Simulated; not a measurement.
The system is CaGe2Pd2.

```
Pd Ge Ca
1.0
    -2.15458    2.15458    5.05605
     2.15458   -2.15458    5.05605
     2.15458    2.15458   -5.05605
Pd Ge Ca
2 2 1
Direct
  0.25000 0.75000 0.50000
  0.75000 0.25000 0.50000
  0.62379 0.62379 0.00000
  0.37621 0.37621 0.00000
  0.00000 0.00000 0.00000
```

The cell is a database's computed one.

| Property | Result |
| --- | --- |
| Program | unnamed code |
| Task | relaxation of cell and atoms |
| Functional | PBEsol |
| Potentials or basis | built-in PAW |
| Cutoff | 420 eV (not typed: the program's choice for these potentials) |
| k mesh | 9 × 9 × 9 |
| Occupations | fermi-dirac, width 0.05 eV |
| Spin | no spin polarisation |

At the start: volume 18.78 Å³/atom.

Question: How do energy, volume and symmetry change on relaxing?

Answer: It ends after 5 steps and the volume is 18.38 Å³/atom (-2.1 %); space group I4/mmm (No. 139, to 0.05 Å).

The path:
| step | energy change (eV) | largest force (eV/Å) | volume (Å³) |
| --- | --- | --- | --- |
| 1 | 0.0000 | 0.1425 | 93.89 |
| 2 | -0.0142 | 0.0457 | 91.69 |
| 3 | -0.0149 | 0.0151 | 91.90 |
| 4 | -0.0151 | 0.0023 | 91.88 |
| 5 | -0.0147 | 0.0022 | 91.88 |

Final structure:
```xyz
5
Lattice="-2.1278 2.1278 5.0733 2.1278 -2.1278 5.0733 2.1278 2.1278 -5.0733" Properties=species:S:1:pos:R:3 pbc="T T T"
Pd    2.1278    0.0000    2.5367
Pd    0.0000    2.1278    2.5367
Ge    0.0000    0.0000    6.3209
Ge    0.0000    0.0000    3.8258
Ca    0.0000    0.0000    0.0000
```

Caveat: the plane-wave basis is chosen anew once the cell has moved, so the energies of steps on either side of that aren't comparable; the PAW data sets come from PBE, with cores solved anew for the run's functional, which leaves a small shift of forces and pressure.

The PBEsol cell relaxation behind this (5 atoms in its input) took 46 s (wall time) on 2 threads of Intel Xeon Platinum 8259CL (Skylake/Cascade Lake), with a peak memory of 0.64 GiB. Launch command: `dft run input.yaml --threads 2 --pin off --max-ram 5632MiB --backend cpu --events-out ev --progress --plain --runs-dir out`. The host was shared with other jobs. The program was a development build.
